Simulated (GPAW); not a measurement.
# LaBi (Fm-3m) in GPAW: notebook

The runs below take LaBi through equation of state, band structure, with PBE+D4, TASK, LDA, r2SCAN+D3(BJ), LDA+U.

Program: GPAW 26.7.0. These are calculated values, not measurements. Logs are shortened: lines on timing, memory, paths and dates and some standing lists are left out, and cuts for length are marked. The log counts tension as positive stress, the text compression.

**What was measured.**

“Tuning the electronic and the crystalline structure of LaBi by pressure”, 2016, arxiv:1607.03560 reports, for a powder of LaBi: bulk modulus 52 ± 1 GPa.

The results are compared with them further down.

## (1) The structure

Symmetry: Fm-3m, No. 225, cubic system. Conventional cell: a = 6.565 Å, b = 6.565 Å, c = 6.565 Å, α = 90.00°, β = 90.00°, γ = 90.00°. Around Bi (site symmetry m-3m) lie 6 La at 3.28 Å. La (site symmetry m-3m) has 6 Bi at 3.28 Å as nearest neighbours.

## (2) Equation of state, PBE+D4

Contents of run.py:

```python
from ase.calculators.mixing import SumCalculator
from ase.eos import EquationOfState
from ase.io import Trajectory, read
from ase.units import GPa
from dftd4.ase import DFTD4
from gpaw import GPAW, PW

atoms = read('LaBi.cif')

traj = Trajectory('eos.traj', 'w')
volumes, energies = [], []
for x in [0.94, 0.96, 0.98, 1.0, 1.02, 1.04, 1.06]:
    a = atoms.copy()
    a.set_cell(atoms.cell * x**(1 / 3), scale_atoms=True)
    calc = GPAW(mode=PW(800),
                xc='PBE',
                kpts={'size': (6, 6, 6), 'gamma': True},
                occupations={'name': 'fermi-dirac', 'width': 0.05},
                nbands=27,
                convergence={'density': 1e-05, 'energy': 1e-05},
                maxiter=150,
                txt=f'eos-{x:.2f}.txt')
    a.calc = SumCalculator([calc, DFTD4(method='pbe')])
    energies.append(a.get_potential_energy())
    volumes.append(a.get_volume())
    p = -a.get_stress()[:3].mean() / GPa
    calc.write(f'eos-{x:.2f}.gpw')
    traj.write(a)
    print(f'{x:.2f} {volumes[-1]:10.4f} A^3 {energies[-1]:14.6f} eV {p:9.3f} GPa', flush=True)

v0, e0, B = EquationOfState(volumes, energies, eos='birchmurnaghan').fit()
print(f'V0 = {v0:.4f} A^3, E0 = {e0:.6f} eV, B0 = {B / GPa:.2f} GPa')
```

Contents of LaBi.cif:

```cif
data_LaBi
_cell_length_a 4.64215602
_cell_length_b 4.64215602
_cell_length_c 4.64215602
_cell_angle_alpha 60.00000000
_cell_angle_beta 60.00000000
_cell_angle_gamma 60.00000000
_space_group_name_H-M_alt 'P1'
_space_group_name_Hall 'P 1'
_space_group_IT_number 1
loop_
_space_group_symop_operation_xyz
'x,y,z'
loop_
_atom_site_label
_atom_site_type_symbol
_atom_site_symmetry_multiplicity
_atom_site_Wyckoff_symbol
_atom_site_fract_x
_atom_site_fract_y
_atom_site_fract_z
_atom_site_occupancy
Bi1 Bi 1 a 0.5000000000 0.5000000000 0.5000000000 1
La1 La 1 a 0.0000000000 0.0000000000 0.0000000000 1
```

Potentials or basis: GPAW PAW data sets (gpaw-data 1.2.1), pw.

The run is started by

```console
$ OMP_NUM_THREADS=1 python run.py
```

The program printed:

```text
__  _  _
 | _ |_)|_||  |
 |__||  | ||/\| - 26.7.0

Input parameters:
  mode=PW(ecut=800.0),
  convergence={'density': 1e-05, 'energy': 1e-05},
  kpts=MonkhorstPack(size=(6, 6, 6), gamma=True),
  maxiter=150,
  nbands=27,
  occupations=Occupations(name='fermi-dirac', width=0.05),
  xc=XC(name='PBE')

Diagonalizing LCAO Hamiltonian
Converting LCAO to pw mode

                    Bi

       La

Atoms  # Å, Bohr magnetons
|   | symbol |        x |        y |        z |    initial magnetic moments |
|---|--------|----------|----------|----------|-----------------------------|
| 0 |     Bi | 4.547392 | 2.625438 | 1.856465 | ( 0.0000,  0.0000,  0.0000) |
| 1 |     La | 0.000000 | 0.000000 | 0.000000 | ( 0.0000,  0.0000,  0.0000) |

Unit cell  # Å
| periodic |        x |        y |        z |  lengths |    angles |
|----------|----------|----------|----------|----------|-----------|
|      yes | 4.547392 | 0.000000 | 0.000000 | 4.547392 | 60.000000 |
|      yes | 2.273696 | 3.938157 | 0.000000 | 4.547392 | 60.000000 |
|      yes | 2.273696 | 1.312719 | 3.712930 | 4.547392 | 60.000000 |

Number of symmetries: 48
Symmetry operations  # r_c * U_cc + t_c -> r_c
|    | kind |            matrix            |
|----|------|------------------------------|
|  0 |  σ   |  1, 0, 0,  1, 0,-1,  1,-1, 0 |
|  1 |  C2  |  1, 0, 0,  1,-1, 0,  1, 0,-1 |
|  2 |  E   |  1, 0, 0,  0, 1, 0,  0, 0, 1 |
|  3 |  σ   |  1, 0, 0,  0, 0, 1,  0, 1, 0 |
|  4 |  C4  |  1, 0,-1,  1, 0, 0,  1,-1, 0 |
|  5 |  S6  |  1, 0,-1,  1,-1, 0,  1, 0, 0 |
|  6 |  σ   |  1, 0,-1,  0, 1,-1,  0, 0,-1 |
|  7 |  C3  |  1, 0,-1,  0, 0,-1,  0, 1,-1 |
|  8 |  S6  |  1,-1, 0,  1, 0, 0,  1, 0,-1 |
|  9 |  C4  |  1,-1, 0,  1, 0,-1,  1, 0, 0 |
| 10 |  C3  |  1,-1, 0,  0,-1, 1,  0,-1, 0 |
| 11 |  σ   |  1,-1, 0,  0,-1, 0,  0,-1, 1 |
| 12 |  σ   |  0, 1, 0,  1, 0, 0,  0, 0, 1 |
| 13 |  C4  |  0, 1, 0,  0, 1,-1, -1, 1, 0 |
| 14 |  C3  |  0, 1, 0,  0, 0, 1,  1, 0, 0 |
| 15 |  S6  |  0, 1, 0, -1, 1, 0,  0, 1,-1 |
| 16 |  C2  |  0, 1,-1,  1, 0,-1,  0, 0,-1 |
| 17 |  σ   |  0, 1,-1,  0, 1, 0, -1, 1, 0 |
| 18 |  S4  |  0, 1,-1,  0, 0,-1,  1, 0,-1 |
| 19 |  C4  |  0, 1,-1, -1, 1, 0,  0, 1, 0 |
| 20 |  C3  |  0, 0, 1,  1, 0, 0,  0, 1, 0 |
| 21 |  σ   |  0, 0, 1,  0, 1, 0,  1, 0, 0 |
| 22 |  S6  |  0, 0, 1,  0,-1, 1, -1, 0, 1 |
| 23 |  C4  |  0, 0, 1, -1, 0, 1,  0,-1, 1 |
| 24 |  S4  |  0, 0,-1,  1, 0,-1,  0, 1,-1 |
| 25 |  C3  |  0, 0,-1,  0, 1,-1,  1, 0,-1 |
| 26 |  C2  |  0, 0,-1,  0,-1, 0, -1, 0, 0 |
| 27 |  S6  |  0, 0,-1, -1, 0, 0,  0,-1, 0 |
| 28 |  S4  |  0,-1, 1,  1,-1, 0,  0,-1, 0 |
| 29 |  C4  |  0,-1, 1,  0, 0, 1, -1, 0, 1 |
| 30 |  C2  |  0,-1, 1,  0,-1, 0,  1,-1, 0 |
| 31 |  σ   |  0,-1, 1, -1, 0, 1,  0, 0, 1 |
| 32 |  C3  |  0,-1, 0,  1,-1, 0,  0,-1, 1 |
| 33 |  S6  |  0,-1, 0,  0, 0,-1, -1, 0, 0 |
| 34 |  S4  |  0,-1, 0,  0,-1, 1,  1,-1, 0 |
| 35 |  C2  |  0,-1, 0, -1, 0, 0,  0, 0,-1 |
| 36 |  C2  | -1, 1, 0,  0, 1, 0,  0, 1,-1 |
| 37 |  S6  | -1, 1, 0,  0, 1,-1,  0, 1, 0 |
| 38 |  S4  | -1, 1, 0, -1, 0, 1, -1, 0, 0 |
| 39 |  C3  | -1, 1, 0, -1, 0, 0, -1, 0, 1 |
| 40 |  S6  | -1, 0, 1,  0, 0, 1,  0,-1, 1 |
| 41 |  C2  | -1, 0, 1,  0,-1, 1,  0, 0, 1 |
| 42 |  C3  | -1, 0, 1, -1, 1, 0, -1, 0, 0 |
| 43 |  S4  | -1, 0, 1, -1, 0, 0, -1, 1, 0 |
| 44 |  C2  | -1, 0, 0,  0, 0,-1,  0,-1, 0 |
| 45 |  i   | -1, 0, 0,  0,-1, 0,  0, 0,-1 |
| 46 |  σ   | -1, 0, 0, -1, 1, 0, -1, 0, 1 |
| 47 |  C2  | -1, 0, 0, -1, 0, 1, -1, 1, 0 |

BZ-sampling:
  Number of BZ points: 216
  Number of IBZ points: 16

  Monkhorst-Pack size: [6, 6, 6]
  Monkhorst-Pack shift: [0.08333333333333333, 0.08333333333333333, 0.08333333333333333]

K-points  # in reciprocal-cell coordinates
|     |                                coordinates |     weight |
|-----|--------------------------------------------|------------|
|   0 | (  0.00000000,   0.00000000,   0.00000000) | 0.00462963 |
|   1 | (  0.16666667,   0.16666667,   0.00000000) | 0.02777778 |
|   2 | (  0.16666667,   0.16666667,   0.16666667) | 0.03703704 |
|   3 | (  0.33333333,   0.16666667,   0.16666667) | 0.05555556 |
|   4 | (  0.33333333,   0.33333333,  -0.33333333) | 0.05555556 |
|   5 | (  0.33333333,   0.33333333,   0.00000000) | 0.02777778 |
|   6 | (  0.33333333,   0.33333333,   0.16666667) | 0.11111111 |
|   7 | (  0.33333333,   0.33333333,   0.33333333) | 0.03703704 |
|   8 | (  0.50000000,   0.33333333,  -0.33333333) | 0.11111111 |
|   9 | (  0.50000000,   0.33333333,  -0.16666667) | 0.05555556 |
| ... |                                            |            |
|  15 | (  0.50000000,   0.50000000,   0.50000000) | 0.01851852 |

Plane wave coefficients: 3479
Cutoff: 800.0 eV

Spin-components: 1 (collinear spins)
Bands:           27
Projectors:      14
Spin-degeneracy: 2
Datatype:        complex128

Parallelization:
  kpt:    1
  domain: 1
  band:   1

Density:
  Valence electrons: 26.0
  Components: 1
  Grid points: [30 30 30]
  Charge: 0.0  # |e|

Potential:
  Grid points: [30 30 30]

species:
  Bi:
    name:    Bismuth
    Z:       83.0
    valence: 15
    core:    68
    charge:  0.0  # [|e|]
    compensation charges:
      type: gauss
      rc: 0.38  # [Å]
      lmax: 2
    cutoffs:
      filter: 2.23  # [Å]
      core: 2.33  # [Å]
    projectors
    | kind |    occ | energy [eV] | rcut [Å] |
    |------|--------|-------------|----------|
    |   6s |  2.000 |     -14.385 |    1.286 |
    |   6p |  3.000 |      -4.580 |    1.275 |
    |   5d | 10.000 |     -27.119 |    1.349 |
    |    s |        |      12.827 |    1.286 |
    |    p |        |      22.631 |    1.275 |
    |    d |        |       0.093 |    1.349 |

    Using partial waves for Bi as LCAO basis

  La:
    name:    Lanthanum
    Z:       57.0
    valence: 11
    core:    46
    charge:  0.0  # [|e|]
    compensation charges:
      type: gauss
      rc: 0.35  # [Å]
      lmax: 2
    cutoffs:
      filter: 1.17  # [Å]
      core: 2.19  # [Å]
    projectors
    | kind |    occ | energy [eV] | rcut [Å] |
    |------|--------|-------------|----------|
    |   5s |  2.000 |     -38.923 |    1.164 |
    |   6s |  2.000 |      -3.679 |    1.164 |
    |   5p |  6.000 |     -22.400 |    1.164 |
    |   6p |  0.000 |      -1.352 |    1.164 |
    |   5d |  1.000 |      -3.090 |    1.164 |
    |   4f |  0.000 |      -4.340 |    1.164 |
    |    d |        |      24.122 |    1.164 |
    |    f |        |      22.872 |    1.164 |

    Using partial waves for La as LCAO basis

Reference energy: -815961.505674  # eV

eigensolver:
  PPCG
  Converge bands: occupied
  niter=2

density mixing:
  MSR1-Mixer
  Pratt-step length: 0.05
  Maximum mixing coefficient: 0.75
  Old densities: 10
  SVD Regularization: 0.005
  Good broyden scale: 1.0
  Trust region scale: 1.0
  Backstep threshold: 4.0
  History deletion threshold: 6.0
  Fourier metric: weight=20.0, sigma=0.015

occupation numbers:
  Fermi-Dirac:
    width: 0.0500  # eV

poisson solver:
  ecut: 6400.0  # eV

xc functional:
  name: PBE with 2 nearest neighbor stencil

convergence criteria:
[... 6 lines left out ...]
|iter     | |      energy | eigst |  dens |
|---------|-|-------------|-------|-------|
|iter:   1| |  -11.467534 | -0.40 |       |
|iter:   2| |  -11.453510 | -2.98 | -1.36 |
|iter:   3| |  -11.411101 | -2.41 | -1.39 |
|iter:   4| |  -11.420311 | -3.32 | -2.01 |
|iter:   5| |  -11.423048 | -3.61 | -2.37 |
|iter:   6| |  -11.423329 | -4.65 | -2.97 |
|iter:   7| |  -11.423338 | -5.91 | -3.90 |
|iter:   8| |  -11.423339c| -6.79 | -4.36 |
|iter:   9| |  -11.423339c| -7.93c| -4.96 |
|iter:  10| |  -11.423339c| -8.38c| -5.51c|

Converged in 10 steps
Energy contributions relative to reference atoms: (reference = -815961.505674)

Energy contributions:
  Kinetic:          33.416409
  Coulomb:         -28.267693
  Zero:             -1.915870
  External:          0.000000
  Xc:              -14.653232
  Entropy:          -0.005906
  Spinorbit:         0.000000
  ----------------------------
  Free energy:     -11.426292
  Extrapolated:    -11.423339

dipole moment: (-58.179745, -33.590092, -23.751782)  # |e|*Ang

Fermi level: 8.375
Eigenvalues  # (at kpt = [0.000, 0.000, 0.000])
| band index |      eig [eV] | occ [0-2] |
|------------|---------------|-----------|
|          0 |       -24.069 |     2.000 |
|        ... |               |           |
|          2 |       -13.472 |     2.000 |
|          3 |       -13.426 |     2.000 |
|          4 |       -13.426 |     2.000 |
|          5 |       -13.426 |     2.000 |
|          6 |        -7.721 |     2.000 |
|          7 |        -7.721 |     2.000 |
[... 8 lines left out ...]
|         16 |        10.429 |     0.000 |
|         17 |        10.582 |     0.000 |
|        ... |               |           |
|         26 |        15.205 |     0.000 |

No gap
No difference between direct/indirect transitions

Stress tensor  # eV/Ang^3
|         x |         y |         z |
|-----------|-----------|-----------|
| -0.039476 | -0.000000 | -0.000000 |
| -0.000000 | -0.039476 |  0.000000 |
| -0.000000 |  0.000000 | -0.039476 |

# Writing to eos-0.94.gpw (mode='')
```

Run time: 1.9 min. Hardware: 1 thread of INTEL XEON PLATINUM 8581C at 2.30GHz (Emerald Rapids), shared host; peak memory 0.55 GiB.

What came out:

- Equilibrium volume: 35.74 Å³/atom
- Bulk modulus: 52 GPa
- Pressure derivative of the bulk modulus: 4.0

Energy against volume, from the lowest point:
| volume (Å³/atom) | energy (meV/atom) |
| --- | --- |
| 33.246 | 31.05 |
| 33.954 | 15.09 |
| 34.661 | 4.99 |
| 35.368 | 0.11 |
| 36.076 | 0.00 |
| 36.783 | 4.17 |
| 37.490 | 12.27 |

Caveat: one-centre terms of the f shell are cut off; spin-orbit coupling is left out, which moves the levels of the heavy elements.

(Continued in part 2 of 4.)
